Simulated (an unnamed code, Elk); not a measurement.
# Along the shortest BeSe bond

```
Be Se
1.0
     0.00000    2.53500    2.53500
     2.53500    0.00000    2.53500
     2.53500    2.53500    0.00000
Be Se
1 1
Direct
  0.00000 0.00000 0.00000
  0.75000 0.75000 0.75000
```

Atom numbers follow the list: Be1, Se2.

The geometry is COD entry 9008837, unchecked; take it as a test cell. It differs from other determinations.

Computed with DFT, PBE, all-electron APW+lo, Dirac cores, scalar-relativistic bands in Elk 11.2.3 with local patches.

Numerical set-up: a Γ-centred 8×8×8 k mesh, Fermi–Dirac smearing of 0.0136 eV, R·Kmax = 8 on the mean sphere radius, lmax = 10, no spin polarisation; the unnamed code's LAPW agrees with Elk's plain run of this crystal within 0.15 eV in the gap (where the two part, Elk's levels and gaps are left out).

The line runs from the nucleus of Be1 to its nearest neighbour, Se2 or a periodic image of it, 2.195 Å away.

Sphere radii: Be 1.63, Se 2.17 bohr.

The ELF can kink where the line crosses a sphere's surface.

Task: What are the place and value of the density minimum between the two nuclei?

Result: 0.36 e/Å³, about 0.63 Å from Be1, where the ELF is 0.14.

The profile (rows next to the minimum left out):

```json
{"x (Å)": "0.074", "density (e/Å³)": "77.6", "ELF": "1.00"}
{"x (Å)": "0.186", "density (e/Å³)": "15.7", "ELF": "1.00"}
{"x (Å)": "0.298", "density (e/Å³)": "3.51", "ELF": "0.91"}
{"x (Å)": "0.967", "density (e/Å³)": "0.508", "ELF": "0.91"}
{"x (Å)": "1.079", "density (e/Å³)": "0.602", "ELF": "0.90"}
{"x (Å)": "1.191", "density (e/Å³)": "0.733", "ELF": "0.85"}
{"x (Å)": "1.302", "density (e/Å³)": "0.912", "ELF": "0.73"}
{"x (Å)": "1.414", "density (e/Å³)": "1.17", "ELF": "0.46"}
{"x (Å)": "1.526", "density (e/Å³)": "1.69", "ELF": "0.22"}
{"x (Å)": "1.637", "density (e/Å³)": "3.32", "ELF": "0.21"}
{"x (Å)": "1.749", "density (e/Å³)": "9.83", "ELF": "0.49"}
{"x (Å)": "1.860", "density (e/Å³)": "34.7", "ELF": "0.76"}
{"x (Å)": "1.972", "density (e/Å³)": "97", "ELF": "0.65"}
{"x (Å)": "2.084", "density (e/Å³)": "437", "ELF": "0.55"}
```

Wall times with 2 atoms in the input: unnamed code, 12 s on one thread (processor not recorded). Some hosts were shared with other jobs. The unnamed code was a development build.
